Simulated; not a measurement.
## CoO: which magnetic state is lowest?

Method: DFT PBEsol, scalar-relativistic, plane waves, PAW.

```
Co O
1.0
     3.19765    0.00000    0.00000
    -1.59882    2.76924    0.00000
     0.00000    0.00000    5.22871
Co O
2 2
Cartesian
  0.0000 0.0000 0.0182
  0.0000 1.8462 2.6319
  0.0000 0.0000 1.9430
  0.0000 1.8462 4.5571
```

```
plane-wave cutoff                               : 420 eV
Γ-centred k-mesh                                : 18×18×8
occupation rule                                 : Gaussian smearing, 0.1 eV
list of starting moments (μB, in atom order)    : 3 3 0 0
check for lower electronic states after the SCF : off
```

All runs keep this geometry, which isn't relaxed for the lowest state (largest force there 0.114 eV/Å, pressure -9.8 GPa; forces reach 0.26 eV/Å in another state) and needn't be a stable compound; relaxing each order would shift the differences by some 110 meV/atom, going by the pressures and a bulk modulus of about 150 GPa. Signs run over the atoms with starting moments. The large starts are 4.5 4.5 0 0 μB. The small starts are 0.5 0.5 0 0 μB. No Hubbard U is used, and semilocal functionals often make open-shell oxides metallic. Site moments are spin moments in atom-centred spheres that scale with the neighbour distance. The states are those that the runs reached from these starts; a lower one can exist.

```tsv
start	ends	energy above lowest (meV/atom)	site moments (μB)	gap on mesh (eV)	P (GPa)
no spin	non-magnetic	208	none over 0.05	metal	-22.2
ferromagnetic	ferromagnetic	29.6	Co +2.31 (×2), O +0.33 (×2)	metal	-7.3
large parallel starting moments	ferromagnetic	29.6	Co +2.31 (×2), O +0.33 (×2)	metal	-7.3
antiferromagnetic in the cell, signs +-	antiferromagnetic	0.00	Co +2.09, Co -2.09, O -0.16, O +0.16	metal	-9.8
small parallel starting moments	non-magnetic	208	none over 0.05	metal	-22.2
```

Cost: 5 runs of about 15 core-minutes in all, on Intel Xeon Platinum 8259CL (Skylake/Cascade Lake) (shared hosts).